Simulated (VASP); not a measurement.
Crystal: TiNi.

```
CELL_PARAMETERS angstrom
2.98807 0.00000 0.00000
0.00000 2.98807 0.00000
0.00000 0.00000 2.98807
ATOMIC_POSITIONS crystal
Ni 0.00000 0.00000 0.00000
Ti 0.50000 0.50000 0.50000
```

The cell comes from a database or a generator and needn't be the stable form of this composition.

```yaml
Program: VASP 6.6.1
Task: single point
Functional: PBEsol
Potentials_or_basis: VASP PAW PBE potentials, release 64 (Ni, Ti_sv)
Cutoff: 520 eV
k_mesh: 9 × 9 × 9
Occupations: fermi-dirac, width 0.05 eV
Spin: collinear spin, ferromagnetic start
Starting_moments: "[1.0, 1.0] μB"
```

On this cell: pressure -3.2 GPa; largest force zero by symmetry; net moment 0.00 μB per cell; band gap on the k mesh none (metal or under the smearing width).

The same run follows on a disturbed copy (atoms moved at random, drawn with an rms of 0.05 Å):

```
CELL_PARAMETERS angstrom
2.98807 0.00000 0.00000
0.00000 2.98807 0.00000
0.00000 0.00000 2.98807
ATOMIC_POSITIONS crystal
Ni 0.98114 0.00126 0.98664
Ti 0.50187 0.49515 0.50955
```

Task: What changes?

Result: The energy (extrapolated to zero smearing) moves by +9.0 meV/atom; pressure -2.7 GPa; largest force 0.378 eV/Å; net moment 0.00 μB per cell; band gap on the k mesh none (metal or under the smearing width).

Forces in eV/Å, atoms in the order of the input:
```
Ni   0.249 -0.074  0.275
Ti  -0.249  0.074 -0.275
```

Stress tensor (GPa, compression positive):
```
-2.75 -0.03  0.13
-0.03 -2.61 -0.04
 0.13 -0.04 -2.79
```

Caveats: the PAW data sets were made with another functional, which shifts forces and pressure a little.

Time and hardware: of two timed runs behind this (PBEsol single point; inputs of 2 atoms), the shorter needed 23 s of wall time and the longer 3.7 min, on one MPI rank of AMD EPYC 9R45 (Zen 5). Launch command: `mpirun -np 1 vasp_std > vasp.out`. The hosts were shared, so the times are rough.
